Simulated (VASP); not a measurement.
# MgZnO2 (P3m1) in VASP: relaxation of cell and atoms with PBE

Aim: the relaxation of cell and atoms of MgZnO2 with PBE.

Program: VASP 6.6.1. These are calculated values, not measurements. Logs are shortened: lines on timing, memory, paths and dates and some standing lists are left out, and cuts for length are marked.

## 1. Starting point

The structure is trigonal, space group P3m1 (No. 156). Conventional cell: a = 3.306 Å, b = 3.306 Å, c = 5.209 Å, α = 90.00°, β = 90.00°, γ = 120.00°. Mg (site symmetry 3m) has 4 O at 1.99 to 2.01 Å as nearest neighbours. Zn (site symmetry 3m) has 4 O at 2.01 Å as nearest neighbours. Around O (site symmetry 3m) lie 3 Zn at 2.01 Å and 1 Mg at 2.01 Å. O (site symmetry 3m) is surrounded by 3 Mg at 1.99 Å and 1 Zn at 2.01 Å.

The cell comes from a database or a generator and needn't be the stable form of this composition.

## 2. Relaxation of cell and atoms, PBE

Contents of INCAR:

```
  ALGO = Normal
  EDIFF = 1E-6
  EDIFFG = -0.005
  ENCUT = 600
  GGA = PE
  IBRION = 2
  ISIF = 3
  ISMEAR = 0
  LASPH = True
  LCHARG = False
  LREAL = False
  LWAVE = False
  NELM = 100
  NSW = 100
  PREC = Accurate
  SIGMA = 0.02
```

Contents of KPOINTS:

```
k-points
0
Gamma
  9 9 6
```

Contents of POSCAR:

```
MgZnO2
1.0
    3.3057012125      0.0000000000      0.0000000000
   -1.6528506062      2.8628212273      0.0000000000
    0.0000000000      0.0000000000      5.2091000000
Mg Zn O
1 1 2
Direct
    0.3333333300      0.6666666700      0.4967400000
    0.6666666700      0.3333333300      0.0031840000
    0.3333333300      0.6666666700      0.8827320000
    0.6666666700      0.3333333300      0.3893440000
```

Potentials or basis: VASP PAW PBE potentials, release 64 (Mg, Zn, O).

Command:

```console
$ cat potpaw_PBE.64/Mg/POTCAR potpaw_PBE.64/Zn/POTCAR potpaw_PBE.64/O/POTCAR > POTCAR
$ mpirun -np 1 vasp_std > vasp.out
```

OUTCAR:

```text
EDIFF = 1E-6
   EDIFFG = -0.005
   ENCUT = 600
   GGA = PE
   IBRION = 2
   ISIF = 3
   ISMEAR = 0
   LASPH = True
   LREAL = False
   NELM = 100
   NSW = 100
   PREC = Accurate

 ion  position               nearest neighbor table
   1  0.333  0.667  0.497-   4 1.99   4 1.99   4 1.99   3 2.01   2 3.20   2 3.20   2 3.20   2 3.26
                             2 3.26   2 3.26
   2  0.667  0.333  0.003-   3 2.01   3 2.01   3 2.01   4 2.01   1 3.20   1 3.20   1 3.20   1 3.26
                             1 3.26   1 3.26
   3  0.333  0.667  0.883-   2 2.01   2 2.01   2 2.01   1 2.01
   4  0.667  0.333  0.389-   1 1.99   1 1.99   1 1.99   2 2.01

  LATTYP: Found a hexagonal cell.
 ALAT       =     3.3057012125
 C/A-ratio  =     1.5757927487

  Lattice vectors:

 A1 = (   3.3057012125,   0.0000000000,   0.0000000000)
 A2 = (  -1.6528506062,   2.8628212273,   0.0000000000)
 A3 = (   0.0000000000,   0.0000000000,   5.2091000000)

Analysis of symmetry for initial positions (statically):
=====================================================================
 Subroutine PRICEL returns:
 Original cell was already a primitive cell.

 Routine SETGRP: Setting up the symmetry group for a
 hexagonal supercell.

 Subroutine GETGRP returns: Found  6 space group operations
 (whereof  6 operations were pure point group operations)
 out of a pool of 24 trial point group operations.

The static configuration has the point symmetry C_3v.

Analysis of symmetry for dynamics (positions and initial velocities):
=====================================================================
 Subroutine PRICEL returns:
 Original cell was already a primitive cell.

 Routine SETGRP: Setting up the symmetry group for a
 hexagonal supercell.

 Subroutine GETGRP returns: Found  6 space group operations
 (whereof  6 operations were pure point group operations)
 out of a pool of 24 trial point group operations.

The dynamic configuration has the point symmetry C_3v.

 Subroutine INISYM returns: Found  6 space group operations
 (whereof  6 operations are pure point group operations),
 and found     1 'primitive' translations

----------------------------------------------------------------------------------------

                                     Primitive cell
[... 112 lines left out ...]
   IALGO  =     38    algorithm
   IMIX   =      4    mixing-type and parameters
     AMIX     =   0.40;   BMIX     =  1.00
     AMIX_MAG =   1.60;   BMIX_MAG =  1.00
  volume/ion in A,a.u.               =      12.32        83.17
  Fermi-wavevector in a.u.,A,eV,Ry     =   1.322693  2.499528 23.803626  1.749517
  Thomas-Fermi vector in A             =   2.452356
   LORBIT       =      0    0 simple, 1 ext, 2 COOP (PROOUT), +10 PAW based schemes
   GGA     = PE    functional components
   LHFCALC =     F    Hartree Fock is set to
   AEXX    =    0.0000 exact exchange contribution
   IVDW    =     0    specifies the selected vdW correction
   LEPSILON=     F    determine dielectric tensor
   LRPA    =     F    only Hartree local field effects (RPA)
 conjugate gradient relaxation of ions
 non-spin polarized calculation
 Gauss-broadening in eV      SIGMA  =   0.02
  energy-cutoff  :      600.00
  volume of cell :       49.30
 maximum number of plane-waves:      1683
 NGX is ok and might be reduce to    28
   NGX = 13   NGY = 13   NGZ = 21

--------------------------------------- Ionic step        1  -------------------------------------------

 number of electron      26.0000001 magnetization

 Free energy of the ion-electron system (eV)
  ---------------------------------------------------
  ext. energy  EPLUGINS =         0.00000000
  ---------------------------------------------------
  free energy    TOTEN  =       -20.72793930 eV

  energy without entropy =      -20.72793930  energy(sigma->0) =      -20.72793930

------------------------ aborting loop because EDIFF is reached ----------------------------------------

  FORCE on cell =-STRESS in cart. coord.  units (eV):
  Direction    XX          YY          ZZ          XY          YZ          ZX
  --------------------------------------------------------------------------------------
  -------------------------------------------------------------------------------------
  Total       -0.1963488     -0.1963488     -0.1956050     -0.0000000      0.0000000      0.0000000
  in kB       -6.3814349     -6.3814349     -6.3572616     -0.0000000      0.0000000      0.0000000
  external PRESSURE =      -6.3733771 kB  Pullay stress =       0.0000000 kB
[... 95 lines left out ...]
  FREE ENERGIE OF THE ION-ELECTRON SYSTEM (eV)
  ---------------------------------------------------
  free  energy   TOTEN  =       -20.7286709919 eV

  energy  without entropy=      -20.7286709919  energy(sigma->0) =      -20.72867099

[... ionic steps 4 to 7 ...]

--------------------------------------- Ionic step        8  -------------------------------------------

 number of electron      26.0000000 magnetization

------------------------ aborting loop because EDIFF is reached ----------------------------------------
[... 71 lines left out ...]
--------------------------------------- Ionic step       10  -------------------------------------------

 number of electron      26.0000000 magnetization

 Free energy of the ion-electron system (eV)
  ---------------------------------------------------
  ext. energy  EPLUGINS =         0.00000000
  ---------------------------------------------------
  free energy    TOTEN  =       -20.72874999 eV

  energy without entropy =      -20.72874999  energy(sigma->0) =      -20.72874999

 E-fermi :   1.2054     XC(G=0): -10.1607

 val. band max:        1.0793074436   @ k =   0.0000   0.0000   0.0000
 cond. band min:       2.8017723595   @ k =   0.0000   0.0000   0.0000
 fundamental gap:      1.7224649159
 Fermi energy:         1.2053664473

 k-point     1 :       0.0000    0.0000    0.0000
  band No.  band energies     occupation
      1     -16.0902      2.00000
      2     -15.3229      2.00000
      3      -3.9811      2.00000
      4      -3.9811      2.00000
      5      -3.6446      2.00000
      6      -3.1289      2.00000
[... 457 lines left out ...]
      4      -3.7923      2.00000
      5      -3.5463      2.00000
      6      -3.2516      2.00000
[... 9 lines left out ...]
     16       9.8732      0.00000
     17      11.1961      0.00000

 [... further k-points ...]
[... 5 lines left out ...]
  --------------------------------------------------------------------------------------
  -------------------------------------------------------------------------------------
  Total       -0.0072553     -0.0072553      0.0074645     -0.0000000     -0.0000000     -0.0000000
  in kB       -0.2370339     -0.2370339      0.2438690     -0.0000000     -0.0000000     -0.0000000
  external PRESSURE =      -0.0767329 kB  Pullay stress =       0.0000000 kB
[... 19 lines left out ...]
  FREE ENERGIE OF THE ION-ELECTRON SYSTEM (eV)
  ---------------------------------------------------
  free  energy   TOTEN  =       -20.7287499904 eV

  energy  without entropy=      -20.7287499904  energy(sigma->0) =      -20.72874999

 reached required accuracy - stopping structural energy minimisation
```

It took 1.7 min on 1 thread of Intel Xeon 6975P-C (Granite Rapids), shared host; peak memory 0.23 GiB.

Results:

| Item | Value |
| --- | --- |
| Free energy | -20.7287 eV |
| Relaxed volume | 12.26 Å³/atom |
| Relaxed cell | a = 3.299 Å, b = 3.299 Å, c = 5.202 Å, α = 90.00°, β = 90.00°, γ = 120.00° |
| Space group after relaxing (to 0.05 Å) | P3m1 (No. 156) |
| Energy gained by relaxing | 0.2 meV/atom |
| Ionic steps | 10 |
| Pressure after relaxing | 0.0 GPa |
| Largest force after relaxing | 0.005 eV/Å |
| Band gap on the k mesh | 1.72 eV, direct |

Forces in eV/Å, atoms in the order of the input:
```
Mg   0.000  0.000  0.003
Zn   0.000  0.000  0.003
O    0.000  0.000 -0.001
O    0.000  0.000 -0.005
```

The path:
```
step  energy change (eV)  largest force (eV/Å)  pressure (GPa)  volume (Å³)
   1              0.0000                0.0684           -0.64        49.30
   2             -0.0007                0.0259            0.18        48.95
   3             -0.0007                0.0326            0.09        49.00
   4             -0.0007                0.0347            0.05        49.00
   5             -0.0008                0.0097            0.02        49.02
   6             -0.0008                0.0054            0.04        49.03
   7             -0.0008                0.0067           -0.02        49.03
   8             -0.0008                0.0071            0.01        49.03
   9             -0.0008                0.0065            0.01        49.03
  10             -0.0008                0.0048           -0.01        49.04
```

Final structure:
```yaml
crystal:
  lattice:
    - [3.29934, 0.00000, 0.00000]
    - [-1.64967, 2.85731, 0.00000]
    - [0.00000, 0.00000, 5.20198]
  atoms:
    - { symbol: Mg, position: [0.33333, 0.66667, 0.49673] }
    - { symbol: Zn, position: [0.66667, 0.33333, 0.00364] }
    - { symbol: O, position: [0.33333, 0.66667, 0.88171] }
    - { symbol: O, position: [0.66667, 0.33333, 0.38992] }
```

Levels at points of the mesh, in eV from the valence-band top:
```
           k point  band 9  band 10  band 11  band 12  band 13  band 14  band 15  band 16  band 17
(0.00, 0.00, 0.00)   -1.24    -1.24    -0.20     0.00     0.00     1.72     6.68     8.82    13.17
(0.00, 0.00, 0.50)   -1.36    -1.16    -1.16    -0.05    -0.05     3.81     4.94    11.12    11.33
```

Caveat: an odd mesh through Γ misses points on the zone boundary, where band edges often lie.
